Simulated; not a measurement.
## Hf on a Ti site in TiO2, calculated

All numbers are calculated (PBEsol, no spin polarisation, no spin-orbit coupling; PAW set soft_2, 420 eV, k-mesh 2×2×2 shifted by half a step), not measured.

The relaxed host crystal (Kohn–Sham gap 2.11 eV):

```
Ti O
1.0
    -1.88440    1.88440    4.77915
     1.88440   -1.88440    4.77915
     1.88440    1.88440   -4.77915
Ti O
2 4
Cartesian
  0.0000 0.0000 0.0000
  0.0000 1.8844 2.3896
  0.0000 1.8844 4.3723
  0.0000 0.0000 1.9827
  0.0000 1.8844 0.4069
  0.0000 0.0000 7.5756
```

Supercell of 30 atoms, rows of the matrix [[0,-2,-1],[-1,0,-2],[2,1,2]] times the cell vectors; Hf on a Ti site at (0.000, 0.000, 0.000) in fractions of the cell above. Atoms are relaxed at the host's cell.

Q: How does the lattice relax around the defect, and where do the electrons go?

A: Distances from the Hf atom (Å), by shell of the perfect crystal:

```csv
shell,perfect crystal,"relaxed, charge 0"
6 O,1.95 (1.93 to 1.98),2.04 (2.01 to 2.09)
```

| charge | gap of the cell on the mesh (eV) | carriers |
| --- | --- | --- |
| 0 | 2.44 | none in the bands |

On this mesh the host's own supercell has a gap of 2.33 eV.

Formation energy of the neutral defect: -0.81 eV, taking atoms from and to the elements' standard states (no corrections for gases), so it belongs to those chemical potentials alone.

A negative value doesn't mean that the atoms enter by themselves: with the elements as reservoirs, compounds of them would form first.

Relaxed cell at charge 0:

```
TiO2 Hf_Ti charge 0
1.0
    -5.6532    1.8844   -4.7792
    -1.8844   -5.6532    4.7792
     1.8844    5.6532    4.7792
Hf Ti O
1 9 20
Direct
  0.4000 0.6000 0.8000
  0.0046 0.0030 0.9988
  0.7954 0.1942 0.5984
  0.6042 0.4012 0.2058
  0.1958 0.8016 0.3970
  0.7047 0.5487 0.6494
  0.3006 0.9559 0.8513
  0.0953 0.1447 0.4441
  0.9000 0.3500 0.0500
  0.4994 0.7506 0.2553
  0.7127 0.7577 0.8579
  0.3021 0.1611 0.0600
  0.0873 0.3453 0.6450
  0.9000 0.5586 0.2586
  0.4979 0.9579 0.4590
  0.6042 0.6100 0.4145
  0.1958 0.0103 0.6058
  0.9939 0.2030 0.2024
  0.8061 0.4085 0.8091
  0.4000 0.8183 0.0183
  0.7011 0.3400 0.4421
  0.3002 0.7550 0.6423
  0.0989 0.9410 0.2389
  0.9000 0.1414 0.8414
  0.4998 0.5421 0.0547
  0.4000 0.3817 0.5817
  0.0045 0.7942 0.7900
  0.7955 0.9855 0.3897
  0.6007 0.1976 0.9915
  0.1993 0.5909 0.1970
```

Caveats: semilocal functionals make gaps too small, which shifts levels too; small supercell, so energies and levels can be off by tenths of an eV; the atoms kept the symmetry of the start, so a distorted state could lie lower.

Timing: 4 of the runs behind this (inputs of 6 to 30 atoms) took 2.3 to 38 s of wall time each, on 8 threads of Arm Neoverse V1. Among them: PBEsol single point (30 atoms), 2.3 s; PBEsol cell relaxation (6 atoms), 14 s; PBEsol relaxation (30 atoms), 38 s. Launch command: `dft run input.yaml --threads 8 --pin off --max-ram 16384MiB --backend cpu --events-out ev --progress --plain --runs-dir out`. Each time covers all that its run computed. The machines were shared with other jobs. The program was a development build.
